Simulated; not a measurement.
ZnS (F-43m): LDA against PBEsol and r²SCAN

```
CELL_PARAMETERS angstrom
0.00000 2.64847 2.64847
2.64847 0.00000 2.64847
2.64847 2.64847 0.00000
ATOMIC_POSITIONS crystal
Zn 0.75000 0.75000 0.75000
S 0.00000 0.00000 0.00000
```

This cell (18.58 Å³ an atom) was relaxed by PAW under LDA, and each functional gets its own cell relaxed so. Quantity: Kohn-Sham band edges (generalised Kohn-Sham for r²SCAN; the gap between refined extrema, the direct gap on the fine mesh).

Runs: (1) LDA, all-electron LAPW, scalar-relativistic; k mesh 8×8×8, fixed occupations, basis error target 1 meV/atom. (2) PBEsol, all-electron LAPW, scalar-relativistic; k mesh 8×8×8, fixed occupations, basis error target 1 meV/atom. (3) r²SCAN, all-electron LAPW, scalar-relativistic; k mesh 8×8×8, fixed occupations, basis error target 1 meV/atom.

Under LDA: gap = 2.13 eV, least direct gap = 2.13 eV, electron conductivity mass = 0.167 mₑ, ε∞ without local fields (PAW) = 6.66.

Which way does PBEsol move the volume, and by how much?

a = 5.356 Å, 19.20 Å³ an atom: 3.4 % larger.

What does PBEsol give for these quantities?

```tsv
quantity	LDA	PBEsol	change
gap	2.13 eV	2.09 eV	-2 %
least direct gap	2.13 eV	2.09 eV	-2 %
electron conductivity mass	0.167 mₑ	0.167 mₑ	under 1 %
ε∞ without local fields (PAW)	6.66	6.52	-2 %
```

Which way does r²SCAN move the volume, and by how much?

a = 5.389 Å, 19.56 Å³ an atom: 5.3 % larger.

What does r²SCAN give for these quantities?

| quantity | LDA | r²SCAN | change |
| --- | --- | --- | --- |
| gap | 2.13 eV | 2.71 eV | +28 % |
| least direct gap | 2.13 eV | 2.71 eV | +28 % |
| electron conductivity mass | 0.167 mₑ | 0.193 mₑ | +16 % |
| ε∞ without local fields (PAW) | 6.66 | 5.64 | -15 % |

Keep in mind: semilocal gaps are low, and light masses and ε∞ follow the gap.

Timing: 9 timed runs behind this (inputs of 2 atoms) took 4.7 to 72 s of wall time each (median 27 s), on one thread of various Arm Neoverse and Intel Xeon processors. Of these: LDA band structure (2 runs), 19 to 27 s each; r2SCAN band structure (2 runs), 48 to 57 s each; PBEsol band structure (2 runs), 41 to 72 s each. Launch command: `dft run input.yaml --threads 1 --pin off --max-ram 3072MiB --backend cpu --events-out ev --progress --plain --runs-dir out`. This isn't a like-for-like benchmark. The hosts were shared with other jobs. The program was a development build.
